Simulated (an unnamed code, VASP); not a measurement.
**One calculation of CuO, two programs**

File INCAR:

```
PREC     = Accurate       # precision mode
ENCUT    = 520            # plane-wave cutoff, eV
EDIFF    = 1E-7           # SCF threshold, eV
ISMEAR   = -1             # smearing method
SIGMA    = 0.05           # smearing width, eV
LREAL    = F              # projectors in reciprocal space
LASPH    = T              # aspherical terms in the spheres
NELM     = 100            # most SCF steps
ALGO     = Normal         # electronic algorithm
ISIF     = 2              # what is computed and relaxed
LWAVE    = F              # write WAVECAR
LCHARG   = T              # write CHGCAR
GGA      = PS             # functional
LVHAR    = T            
NBANDS   = 34             # bands
KPAR     = 2
```

File KPOINTS:

```
Automatic mesh
0
Gamma
  7 7 7
```

Contents of POSCAR:

```
CuO
1.0
    4.1609370000      0.0000000000      0.0000000000
    0.0000000000      4.1609370000      0.0000000000
    0.0000000000      0.0000000000      3.8876430000
Cu O
3 3
Direct
    0.5046300000      0.0054650000      0.4890610000
   -0.0012760000      0.4995070000      0.4936580000
    0.0108300000     -0.0044230000      0.0000840000
    0.0034590000     -0.0051740000      0.5022680000
    0.5044770000     -0.0063950000     -0.0007210000
    0.0000170000      0.4958090000      0.0091190000
```

The input input.yaml:

```yaml
crystal:
  lattice:
    - [4.160937, 0.0, 0.0]
    - [0.0, 4.160937, 0.0]
    - [0.0, 0.0, 3.887643]
  atoms:
    - { symbol: Cu, position: [0.50463, 0.005465, 0.489061] }
    - { symbol: Cu, position: [-0.001276, 0.499507, 0.493658] }
    - { symbol: Cu, position: [0.01083, -0.004423, 8.4e-05] }
    - { symbol: O, position: [0.003459, -0.005174, 0.502268] }
    - { symbol: O, position: [0.504477, -0.006395, -0.000721] }
    - { symbol: O, position: [1.7e-05, 0.495809, 0.009119] }
hamiltonian:
  xc: pbesol
  pseudopotentials: { kind: paw }
kpoints:
  mp_grid: { grid: [7, 7, 7] }
scf:
  occupations: { method: fermi_dirac, width: 0.05 }
output:
  forces: true
  stress: true
  eigenvalues: true
```

Change from the starting cell: atoms moved at random, drawn with an rms of 0.05 Å.

Alike in both runs: task single point; functional PBEsol; k mesh 7 × 7 × 7; occupations fermi-dirac, width 0.05 eV; no spin polarisation.

|  | VASP | unnamed code |
| --- | --- | --- |
| version | VASP 6.6.1 | unnamed code |
| potentials or method | VASP PAW PBE potentials, release 64 (Cu, O) | unnamed-code PAW |
| plane-wave cutoff (eV) | 520 | 420 |
| valence electrons in the cell | 51 | 75 |

```tsv
	VASP	unnamed code	unnamed code less VASP
gap on the k mesh at the Fermi level (eV)	none	none	-
pressure (GPa)	-4.6	-5.1	-0.57
largest component of the traceless stress (GPa)	1.60	2.12	+0.519
rms of the force components (eV/Å)	0.300	0.287	-0.0126
```

Atom by atom the forces differ by 0.013 eV/Å (rms over components). A gap of «none» marks a metal or a gap that the smearing closes. The two sets of potentials don't hold the same shells in valence.

Caveats: an odd number of electrons without spin polarisation forces a metal; a magnetic or distorted state may lie lower; the run has no spin polarisation; semilocal functionals often make such compounds metallic where correlation or magnetic order opens a gap, which also shifts bond lengths; the PAW data sets were made with another functional, which shifts forces and pressure a little (VASP); the pressure holds a Pulay correction of +0.7 GPa for the finite cutoff (unnamed code); the PAW data sets come from PBE, with cores solved anew for the run's functional, which leaves a small shift of forces and pressure (unnamed code).

Run times:

- unnamed code: 47 s of wall time on 1 thread of an Intel Xeon at 2.3 GHz, started by `dft run input.yaml --threads 1 --pin off --max-ram 3584MiB --backend cpu --events-out ev --progress --plain --runs-dir out`.

Each run was timed once on a host shared with other jobs, which can slow it. A run may also have computed things that aren't shown. The unnamed code was a development build. These times show the scale of the cost.
